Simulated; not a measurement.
MgZnO2: stable or not

It was relaxed at this level from a Materials Project cell.

Level of theory: DFT PBE, scalar-relativistic, plane waves, PAW. Plane waves to 420 eV, a 12×12×6 mesh through Γ for the 4-atom cell and 0.02 eV Gaussian smearing; no spin polarisation.

```cif
data_structure
_symmetry_space_group_name_H-M 'P3m1'
_symmetry_Int_Tables_number 156
_cell_length_a 3.2992
_cell_length_b 3.2992
_cell_length_c 5.2013
_cell_angle_alpha 90.000
_cell_angle_beta 90.000
_cell_angle_gamma 120.000
_cell_volume 49.03
loop_
_atom_site_label
_atom_site_type_symbol
_atom_site_symmetry_multiplicity
_atom_site_Wyckoff_symbol
_atom_site_fract_x
_atom_site_fract_y
_atom_site_fract_z
_atom_site_occupancy
Mg1 Mg 1 b 0.33333 0.66667 0.49668 1
Zn1 Zn 1 c 0.66667 0.33333 0.00357 1
O1 O 1 b 0.33333 0.66667 0.88257 1
O2 O 1 c 0.66667 0.33333 0.38917 1
```

Formation energies are uncorrected and refer to the elements' standard structures at the same level (O₂ as a molecule).

Question: These tests were run: energy against the elements; random kick, then relaxation without symmetry; phonons on a 3×3×1 q mesh. What do they show?

Answer:

```
                                         test                         result
                  energy against the elements                 −2.026 eV/atom
random kick, then relaxation without symmetry                        returns
                    phonons on a 3×3×1 q mesh  no imaginary mode on the mesh
```

It fails none of these tests. Competing phases weren't compared here.

The kick test ran on a coarse mesh. The run for the phonons used a 12×12×6 k mesh.

Wall-clock times, where recorded: PBE single point (4 atoms), 2 s; PBE cell relaxation (4 atoms), 34 s; PBE phonon run, 17 min. They ran on one thread of Arm Neoverse V2. Launch command: `dft run input.yaml --threads 1 --pin off --max-ram 2560MiB --backend cpu --events-out ev --progress --plain --runs-dir out`. This isn't a like-for-like benchmark. The hosts were shared, so the times are rough. The program was a development build.
